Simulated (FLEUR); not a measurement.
Something may be wrong with this FLEUR MaX-R8.1 (later development tree) calculation of LaS.

Contents of inp.xml:

```xml
<?xml version="1.0" encoding="UTF-8" standalone="no"?>
<fleurInput fleurInputVersion="0.39">
   <comment>
      LaS                                                                                                 
   </comment>
   <calculationSetup>
      <cutoffs Kmax="3.88" Gmax="12.0" GmaxXC="12.0" numbands="0"/>
      <scfLoop itmax="50" minDistance="0.0002" maxIterBroyd="50" imix="Anderson" alpha="0.05" precondParam="0.0" spinf="2.0" sdNocoIR="T"/>
      <coreElectrons ctail="T" frcor="F" kcrel="0" coretail_lmax="0"/>
      <xcFunctional name="vwn" relativisticCorrections="F"/>
      <magnetism jspins="1"/>
      <soc l_soc="F" theta="0.0" phi="0.0" spav="F"/>
      <expertModes spex="0" secvar="F"/>
      <geometryOptimization l_f="F" forcealpha="1.0" forcemix="BFGS" epsdisp="0.00001" epsforce="0.00001"/>
      <ldaU l_linMix="F" mixParam="0.05" spinf="1.0"/>
   </calculationSetup>
   <cell>
      <bzIntegration valenceElectrons="17.0" mode="hist" fermiSmearingEnergy="0.00367493">
         <kPointListSelection listName="mesh"/>
         <!-- k-points included here -->
         <xi:include xmlns:xi="http://www.w3.org/2001/XInclude" href="kpts.xml"> </xi:include>
      </bzIntegration>
      <!-- symmetry operations included here -->
      <xi:include xmlns:xi="http://www.w3.org/2001/XInclude" href="sym.xml"> </xi:include>
      <bulkLattice scale="1.0">
         <bravaisMatrix>
            <row-1>    0.0000000000000000     5.5312283667041999     5.5312283667041999</row-1>
            <row-2>    5.5312283667041999     0.0000000000000000     5.5312283667041999</row-2>
            <row-3>    5.5312283667041999     5.5312283667041999     0.0000000000000000</row-3>
         </bravaisMatrix>
      </bulkLattice>
   </cell>
   <atomSpecies>
      <species name="Lanthanum (La)" element="La" atomicNumber="57">
         <mtSphere radius="2.66" gridPoints="879" logIncrement="0.015"/>
         <atomicCutoffs lmax="11" lnonsphr="8"/>
         <electronConfig flipSpins="F">
            <coreConfig>(1s1/2) (2s1/2) (2p1/2) (2p3/2) (3s1/2) (3p1/2) (3p3/2) (4s1/2) (3d3/2) (3d5/2) (4p1/2) (4p3/2) (4d3/2) (4d5/2)</coreConfig>
            <valenceConfig>(5s1/2) (5p1/2) (5p3/2) (6s1/2) (5d3/2) (5d5/2)</valenceConfig>
            <stateOccupation state="(5d3/2)" spinUp="0.200000" spinDown="0.200000"/>
            <stateOccupation state="(5d5/2)" spinUp="0.300000" spinDown="0.300000"/>
         </electronConfig>
         <energyParameters s="6" p="5" d="5" f="4"/>
         <ldaU l="3" U="5" J="0.9" l_amf="F"/>
         <lo type="SCLO" l="0" n="5" eDeriv="0"/>
         <lo type="HELO" l="1" n="6" eDeriv="0"/>
         <lo type="HELO" l="1" n="6" eDeriv="1"/>
         <lo type="SCLO" l="2" n="5" eDeriv="2"/>
      </species>
      <species name="Sulfur (S)" element="S" atomicNumber="16">
         <mtSphere radius="2.14" gridPoints="707" logIncrement="0.016"/>
         <atomicCutoffs lmax="9" lnonsphr="7"/>
         <electronConfig flipSpins="F">
            <coreConfig>(1s1/2) (2s1/2) (2p1/2) (2p3/2)</coreConfig>
            <valenceConfig>(3s1/2) (3p1/2) (3p3/2)</valenceConfig>
            <stateOccupation state="(3p1/2)" spinUp="0.666667" spinDown="0.666667"/>
            <stateOccupation state="(3p3/2)" spinUp="1.333333" spinDown="1.333333"/>
         </electronConfig>
         <energyParameters s="3" p="3" d="3" f="4"/>
         <lo type="SCLO" l="0" n="3" eDeriv="2"/>
         <lo type="SCLO" l="1" n="3" eDeriv="2"/>
         <lo type="SCLO" l="2" n="3" eDeriv="2"/>
         <lo type="SCLO" l="3" n="4" eDeriv="2"/>
      </species>
   </atomSpecies>
   <atomGroups>
      <atomGroup species="Lanthanum (La)">
         <relPos label="                   1">-.0054280000 .0057520000 -.0025960000</relPos>
         <force calculate="T" relaxXYZ="TTT"/>
      </atomGroup>
      <atomGroup species="Sulfur (S)">
         <relPos label="                   2">.4731550000 -.4971460000 -.4908320000</relPos>
         <force calculate="T" relaxXYZ="TTT"/>
      </atomGroup>
   </atomGroups>
   <output dos="F" band="F" slice="F">
      <checks vchk="F" cdinf="F"/>
      <bandDOS minEnergy="-.5*Htr" maxEnergy="0.5*Htr" sigma="0.015" storeEVData="T"/>
      <vacuumDOS vacdos="F" integ="F" star="F" nstars="0" locx1="0.0" locy1="0.0" locx2="0.0" locy2="0.0" nstm="0" tworkf="0.0"/>
      <unfoldingBand unfoldBand="F" supercellX="1" supercellY="1" supercellZ="1"/>
      <plotting iplot="0" polar="F">
         <plot TwoD="T" vec1="  1.0  0.0  0.0" vec2="  0.0  1.0  0.0" vec3="  0.0  0.0  1.0" zero="  0.0  0.0  0.0" file="plot"/>
      </plotting>
      <chargeDensitySlicing numkpt="0" minEigenval="0.0" maxEigenval="0.0" nnne="0" pallst="F"/>
      <specialOutput eonly="F"/>
      <moessbauerParams electricFieldGradient="T" isomerShift="T" coreHyperfine="T" valenceHyperfine="T"/>
      <magneticCircularDichroism mcd="F" energyLo="-10.0" energyUp="0.0"/>
   </output>
  <!-- We include the file relax.xml here to enable relaxations (see documentation) -->
  <xi:include xmlns:xi="http://www.w3.org/2001/XInclude" href="relax.xml"> <xi:fallback/> </xi:include>
</fleurInput>
```

Contents of crystal.txt:

```
LaS
&input cartesian=F /
0.0000000000  2.9270000000  2.9270000000
2.9270000000  0.0000000000  2.9270000000
2.9270000000  2.9270000000  0.0000000000
1.8897261246
1.0 1.0 1.0

2
57 -0.0054280000  0.0057520000  -0.0025960000
16 0.4731550000  0.5028540000  0.5091680000

&kpt div1=5 div2=5 div3=5 gamma=T /
```

Potentials or basis: all-electron, FLAPW.

The run is started by

```sh
$ inpgen -f crystal.txt -profile fastHighL
$ # inp.xml edited to the form shown
$ fleur_MPI
```

Output:

```text
Welcome to FLEUR        (www.flapw.de)
      MaX-Release 8.1          (www.max-centre.eu)
**************FLEUR-Error*****************
Error message: No kPointList named: mesh found.
Error from PE:0/1
*****************************************
 Last known location:
 Last timer:Initialization
 Timerstack:
 Timer:Total Run
 *****************************************
--------------------------------------------------------------------------
MPI_ABORT was invoked on rank 0 in communicator MPI_COMM_WORLD
  Errorcode: 1

NOTE: invoking MPI_ABORT causes Open MPI to kill all MPI processes.
You may or may not see output from other processes, depending on
exactly when Open MPI kills them.
--------------------------------------------------------------------------
```

How did it end, and where is the flaw?

The input was rejected before any iteration. The input holds a flaw that was put in on purpose: k list named that isn't there.

Cost: the LDA+U single point behind this (2 atoms in its input) lasted 2.5 s of wall time on one thread of Arm Neoverse V1. Command: `inpgen -f crystal.txt -profile fastHighL; fleur_MPI`. The host was shared with other jobs.
